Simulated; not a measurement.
The system is PbClF (Matlockite).

```
CELL_PARAMETERS angstrom
4.10600 0.00000 0.00000
0.00000 4.10600 0.00000
0.00000 0.00000 7.23000
ATOMIC_POSITIONS crystal
Pb 0.50000 0.00000 0.80000
Pb 0.00000 0.50000 0.20000
Cl 0.50000 0.00000 0.35000
Cl 0.00000 0.50000 0.65000
F 0.50000 0.50000 0.00000
F 0.00000 0.00000 0.00000
```

| Property | Result |
| --- | --- |
| Program | unnamed code |
| Task | relaxation of cell and atoms |
| Functional | PBEsol |
| Potentials or basis | built-in PAW |
| Cutoff | 420 eV (not typed: the program's choice for these potentials) |
| k mesh | 7 × 7 × 4 |
| Occupations | fermi-dirac, width 0.05 eV |
| Spin | no spin polarisation |

At the start: volume 20.32 Å³/atom.

Q: How do energy, volume and symmetry change on relaxing?

A: It ends after 7 steps and the volume is 19.84 Å³/atom (-2.3 %); space group P4/nmm (No. 129, to 0.05 Å).

Step by step:
| step | energy change (eV) | largest force (eV/Å) | volume (Å³) |
| --- | --- | --- | --- |
| 1 | 0.0000 | 0.3614 | 121.89 |
| 2 | -0.0144 | 0.3622 | 118.33 |
| 3 | -0.0296 | 0.0165 | 119.38 |
| 4 | -0.0300 | 0.0051 | 119.21 |
| 5 | -0.0269 | 0.0052 | 119.21 |
| 6 | -0.0272 | 0.0013 | 119.05 |
| 7 | -0.0269 | 0.0014 | 119.05 |

Final structure:
```
CELL_PARAMETERS angstrom
4.06758 0.00000 0.00000
0.00000 4.06758 0.00000
0.00000 0.00000 7.19522
ATOMIC_POSITIONS crystal
Pb 0.50000 0.00000 0.79264
Pb 0.00000 0.50000 0.20736
Cl 0.50000 0.00000 0.35295
Cl 0.00000 0.50000 0.64705
F 0.50000 0.50000 0.00000
F 0.00000 0.00000 0.00000
```

Caveat: the plane-wave basis is chosen anew once the cell has moved, so the energies of steps on either side of that aren't comparable; the PAW data sets come from PBE, with cores solved anew for the run's functional, which leaves a small shift of forces and pressure.

The PBEsol cell relaxation behind this (6 atoms in its input) needed 93 s on 2 threads of Intel Xeon at 2.5 GHz (Skylake/Cascade Lake), with a peak memory of 0.48 GiB. Launch command: `dft run input.yaml --threads 2 --pin off --max-ram 5632MiB --backend cpu --events-out ev --progress --plain --runs-dir out`. The host was shared, and the program was a development build.
